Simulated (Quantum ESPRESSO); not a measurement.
# ScF3 (Pm-3m) in Quantum ESPRESSO: further runs, part 2 of 3

Quantum ESPRESSO 7.5. Earlier steps stand in the parts before.

## Step 3: Phonons, PBEsol

Input file pw.in:

```
&CONTROL
  calculation = 'scf'
  prefix = 'pwscf'
  outdir = './tmp'
  pseudo_dir = './pseudo'
  tprnfor = .true.
  tstress = .true.
  disk_io = 'low'
/
&SYSTEM
  ibrav = 0
  nat = 4
  ntyp = 2
  ecutwfc = 84
  nbnd = 24
  occupations = 'smearing'
  smearing = 'fd'
  degauss = 0.00367493
/
&ELECTRONS
  conv_thr = 8d-10
  electron_maxstep = 120
  mixing_beta = 0.5
/
ATOMIC_SPECIES
Sc    44.9559 Sc.upf
F     18.9984 F.upf
CELL_PARAMETERS angstrom
   4.0124500000    0.0000000000    0.0000000000
   0.0000000000    4.0124500000    0.0000000000
   0.0000000000    0.0000000000    4.0124500000
ATOMIC_POSITIONS crystal
Sc     0.0000000000    0.0000000000    0.0000000000
F      0.0000000000    0.0000000000    0.5000000000
F      0.0000000000    0.5000000000    0.0000000000
F      0.5000000000    0.0000000000    0.0000000000
K_POINTS automatic
4 4 4 1 1 1
```

Input file relax.in:

```
&CONTROL
  calculation = 'vc-relax'
  prefix = 'pwscf'
  outdir = './tmp'
  pseudo_dir = './pseudo'
  tprnfor = .true.
  tstress = .true.
  disk_io = 'low'
  nstep = 40
  forc_conv_thr = 0.0001
  etot_conv_thr = 1d-06
/
&SYSTEM
  ibrav = 0
  nat = 4
  ntyp = 2
  ecutwfc = 84
  nbnd = 24
  occupations = 'smearing'
  smearing = 'fd'
  degauss = 0.00367493
/
&ELECTRONS
  conv_thr = 8d-10
  electron_maxstep = 120
  mixing_beta = 0.5
/
&IONS
  ion_dynamics = 'bfgs'
/
&CELL
  cell_dynamics = 'bfgs'
  press = 0
  press_conv_thr = 0.2
/
ATOMIC_SPECIES
Sc    44.9559 Sc.upf
F     18.9984 F.upf
CELL_PARAMETERS angstrom
   4.0124500000    0.0000000000    0.0000000000
   0.0000000000    4.0124500000    0.0000000000
   0.0000000000    0.0000000000    4.0124500000
ATOMIC_POSITIONS crystal
Sc     0.0000000000    0.0000000000    0.0000000000
F      0.0000000000    0.0000000000    0.5000000000
F      0.0000000000    0.5000000000    0.0000000000
F      0.5000000000    0.0000000000    0.0000000000
K_POINTS automatic
4 4 4 1 1 1
```

Input file scf2.in:

```
&CONTROL
  calculation = 'scf'
  prefix = 'pwscf'
  outdir = './tmp'
  pseudo_dir = './pseudo'
  tprnfor = .true.
  tstress = .true.
  disk_io = 'low'
/
&SYSTEM
  ibrav = 0
  nat = 4
  ntyp = 2
  ecutwfc = 84
  nbnd = 24
  occupations = 'fixed'
/
&ELECTRONS
  conv_thr = 1d-13
  electron_maxstep = 120
  mixing_beta = 0.5
  startingpot = 'file'
  startingwfc = 'file'
/
ATOMIC_SPECIES
Sc    44.9559 Sc.upf
F     18.9984 F.upf
CELL_PARAMETERS angstrom
   4.0166314329    0.0000000000    0.0000000000
   0.0000000000    4.0166314329    0.0000000000
   0.0000000000    0.0000000000    4.0166314329
ATOMIC_POSITIONS crystal
Sc     0.0000000000    0.0000000000    0.0000000000
F      0.0000000000    0.0000000000    0.5000000000
F      0.0000000000    0.5000000000    0.0000000000
F      0.5000000000    0.0000000000    0.0000000000
K_POINTS automatic
4 4 4 1 1 1
```

Input file ph.in:

```
phonons of ScF3
&INPUTPH
  prefix = 'pwscf'
  outdir = './tmp'
  tr2_ph = 1d-16
  fildyn = 'dyn'
  niter_ph = 60
  alpha_mix(1) = 0.7
  epsil = .true.
/
0.0000000000 0.0000000000 0.0000000000
```

Input file dynmat.in:

```
&INPUT
  fildyn = 'dyn'
  asr = 'crystal'
  lperm = .true.
  filout = 'dynmat.disp'
  fileig = 'dynmat.eig'
/
```

Input file dynmat_lo.in:

```
&INPUT
  fildyn = 'dyn'
  asr = 'crystal'
  filout = 'dynmat_lo.disp'
  fileig = 'dynmat_lo.eig'
  q(1) = 0
  q(2) = 0
  q(3) = 1
/
```

Potentials or basis: PseudoDojo 0.4.1 SR PBEsol standard.

Launch:

```console
> OMP_NUM_THREADS=1 pw.x -in pw.in > pw.out
> OMP_NUM_THREADS=1 pw.x -in relax.in > relax.out
> OMP_NUM_THREADS=1 pw.x -in scf2.in > scf2.out
> OMP_NUM_THREADS=1 ph.x -in ph.in > ph.out
> OMP_NUM_THREADS=1 dynmat.x -in dynmat.in > dynmat.out
> OMP_NUM_THREADS=1 dynmat.x -in dynmat_lo.in > dynmat_lo.out
```

pw.out:

```text
This program is part of the open-source Quantum ESPRESSO suite
     for quantum simulation of materials; please cite
         "P. Giannozzi et al., J. Phys.:Condens. Matter 21 395502 (2009);
         "P. Giannozzi et al., J. Phys.:Condens. Matter 29 465901 (2017);
         "P. Giannozzi et al., J. Chem. Phys. 152 154105 (2020);
     in publications or presentations arising from this work. More details at

     Message from routine setup:
     using ibrav=0 with symmetry is DISCOURAGED, use correct ibrav instead

     G-vector sticks info
     --------------------
     sticks:   dense  smooth     PW     G-vecs:    dense   smooth      PW
     Sum        1541    1541    437                45385    45385    6763

     Using Slab Decomposition

     bravais-lattice index     =            0
     lattice parameter (alat)  =       7.5824  a.u.
     unit-cell volume          =     435.9388 (a.u.)^3
     number of atoms/cell      =            4
     number of atomic types    =            2
     number of electrons       =        32.00
     number of Kohn-Sham states=           24
     kinetic-energy cutoff     =      84.0000  Ry
     charge density cutoff     =     336.0000  Ry
     scf convergence threshold =      8.0E-10
     mixing beta               =       0.5000
     number of iterations used =            8  plain     mixing
     Exchange-correlation= PBESOL
                           (   1   4  10   8   0   0   0)

     celldm(1)=   7.582432  celldm(2)=   0.000000  celldm(3)=   0.000000
[... 56 lines left out ...]
     Dense  grid:    45385 G-vectors     FFT dimensions: (  45,  45,  45)

     Initial potential from superposition of free atoms

     starting charge      31.9975, renormalised to      32.0000
     Starting wfcs are   22 randomized atomic wfcs +    2 random wfcs

     Self-consistent Calculation

     iteration #  1     ecut=    84.00 Ry     beta= 0.50
     Davidson diagonalization with overlap
     ethr =  1.00E-02,  avg # of iterations =  5.8

     total energy              =    -244.47618462 Ry
     estimated scf accuracy    <       0.57847957 Ry
[... 57 lines left out ...]
     iteration # 10     ecut=    84.00 Ry     beta= 0.50
     Davidson diagonalization with overlap
     ethr =  5.80E-12,  avg # of iterations =  1.0

     End of self-consistent calculation

          k = 0.1250 0.1250 0.1250 (  5671 PWs)   bands (ev):

   -45.9746 -24.8270 -24.8244 -24.8244 -20.0053 -19.7798 -19.7798  -2.1998
    -2.1496  -2.1496  -1.2063  -1.1661  -1.1661  -0.8682  -0.8682  -0.7898
     6.2719   6.2921   6.2921   8.1425   8.1425   8.2962  14.9875  14.9875
[... 15 lines left out ...]
   -45.9643 -25.1252 -25.1233 -25.1233 -19.2487 -19.2090 -19.2090  -3.1740
    -3.1089  -3.1089  -2.3917  -2.3383  -2.3383  -0.4292  -0.4292  -0.3810
     7.3975   7.4220   7.4220  10.1060  10.1060  11.5199  13.4697  14.2821

     the Fermi energy is     0.8334 ev

!    total energy              =    -244.66402215 Ry
     estimated scf accuracy    <          5.2E-10 Ry
     smearing contrib. (-TS)   =      -0.00000000 Ry
     internal energy E=F+TS    =    -244.66402215 Ry

     The total energy is F=E-TS. E is the sum of the following terms:
     one-electron contribution =    -159.30434343 Ry
     hartree contribution      =      91.99666405 Ry
     xc contribution           =     -48.64067047 Ry
     ewald contribution        =    -128.71567231 Ry

     convergence has been achieved in  10 iterations

     Forces acting on atoms (cartesian axes, Ry/au):

     atom    1 type  1   force =     0.00000000    0.00000000    0.00000000
     atom    2 type  2   force =     0.00000000    0.00000000    0.00000000
     atom    3 type  2   force =     0.00000000    0.00000000    0.00000000
     atom    4 type  2   force =     0.00000000    0.00000000    0.00000000

     Total force =     0.000000     Total SCF correction =     0.000000

     Computing stress (Cartesian axis) and pressure

          total   stress  (Ry/bohr**3)                   (kbar)     P=        3.05
   0.00002075   0.00000000   0.00000000            3.05        0.00        0.00
   0.00000000   0.00002075   0.00000000            0.00        3.05        0.00
   0.00000000   0.00000000   0.00002075            0.00        0.00        3.05

=------------------------------------------------------------------------------=
   JOB DONE.
=------------------------------------------------------------------------------=
```

relax.out:

```text
This program is part of the open-source Quantum ESPRESSO suite
     for quantum simulation of materials; please cite
         "P. Giannozzi et al., J. Phys.:Condens. Matter 21 395502 (2009);
         "P. Giannozzi et al., J. Phys.:Condens. Matter 29 465901 (2017);
         "P. Giannozzi et al., J. Chem. Phys. 152 154105 (2020);
[... 850 lines left out ...]
   0.00000000   0.00000012   0.00000000            0.00        0.02        0.00
   0.00000000   0.00000000   0.00000012            0.00        0.00        0.02

=------------------------------------------------------------------------------=
   JOB DONE.
=------------------------------------------------------------------------------=
```

Run time: 3.2 min. Hardware: 1 thread of Intel Xeon Platinum 8488C (Sapphire Rapids), shared host; peak memory 0.11 GiB.

What came out:

```yaml
Free_energy: -3328.8238 eV
Relaxed_volume: 16.20 Å³/atom
Relaxed_cell: a = 4.017 Å, b = 4.017 Å, c = 4.017 Å, α = 90.00°, β = 90.00°, γ = 90.00°
Space_group_after_relaxing_to_0.05_Å: Pm-3m (No. 221)
Pressure_after_relaxing: 0.0 GPa
Electronic_dielectric_tensor_diagonal: 2.23
Born_charges_mean_of_the_diagonal: Sc +3.98; F -1.32 e
Highest_phonon_frequency_at_Γ_LO-TO_splitting_left_out: 449 cm⁻¹
Most_unstable_mode: 23i cm⁻¹
Static_dielectric_tensor_diagonal: 8.29
```

Step by step:
| step | energy change (eV) | largest force (eV/Å) | pressure (GPa) | volume (Å³) |
| --- | --- | --- | --- | --- |
| 1 | 0.0000 | 0.0000 | 0.31 | 64.60 |
| 2 | -0.0001 | 0.0000 | 0.15 | 64.70 |
| 3 | -0.0002 | 0.0000 | 0.00 | 64.80 |
| 4 | -0.0002 | 0.0000 | 0.00 | 64.80 |

Final structure:
```cif
data_structure
_symmetry_space_group_name_H-M 'P 1'
_symmetry_Int_Tables_number 1
_cell_length_a 4.0166
_cell_length_b 4.0166
_cell_length_c 4.0166
_cell_angle_alpha 90.000
_cell_angle_beta 90.000
_cell_angle_gamma 90.000
_cell_volume 64.80
loop_
_atom_site_label
_atom_site_type_symbol
_atom_site_fract_x
_atom_site_fract_y
_atom_site_fract_z
_atom_site_occupancy
Sc1 Sc 0.00000 0.00000 0.00000 1
F1 F 0.00000 0.00000 0.50000 1
F2 F 0.00000 0.50000 0.00000 1
F3 F 0.50000 0.00000 0.00000 1
```

Phonon frequencies in cm⁻¹ (negative: imaginary):
| q point | frequencies |
| --- | --- |
| (0.000, 0.000, 0.000) | -23 -23 -23 131 131 131 193 193 193 449 449 449 |

Electronic dielectric tensor:
```
2.23 0.00 0.00
0.00 2.23 0.00
0.00 0.00 2.23
```

Born effective charge tensors (e):
atom 1, Sc
```
3.98 0.00 0.00
0.00 3.98 0.00
0.00 0.00 3.98
```
atom 2, F
```
-0.64  0.00  0.00
 0.00 -0.64  0.00
 0.00  0.00 -2.68
```
atom 3, F
```
-0.64  0.00  0.00
 0.00 -2.68  0.00
 0.00  0.00 -0.64
```
atom 4, F
```
-2.68  0.00  0.00
 0.00 -0.64  0.00
 0.00  0.00 -0.64
```

Optical modes at Γ, degenerate ones joined, polar ones without the macroscopic field:
```
cm⁻¹  components  symmetry  active in  IR intensity, summed ((D/Å)²/amu)
 131           3       T2u     silent                               0.00
 192           3       T1u         IR                              12.95
 449           3       T1u         IR                              40.70
```

Zone-centre frequencies without and with the macroscopic field along z (cm⁻¹):
|  | optical modes in rising order |
| --- | --- |
| without | 131 131 131 192 192 192 449 449 449 |
| with the field | 131 131 131 192 192 251 449 449 662 |

Static dielectric tensor, electrons and zone-centre modes:
```
8.29 0.00 0.00
0.00 8.29 0.00
0.00 0.00 8.29
```

(Continued in part 3 of 3.)
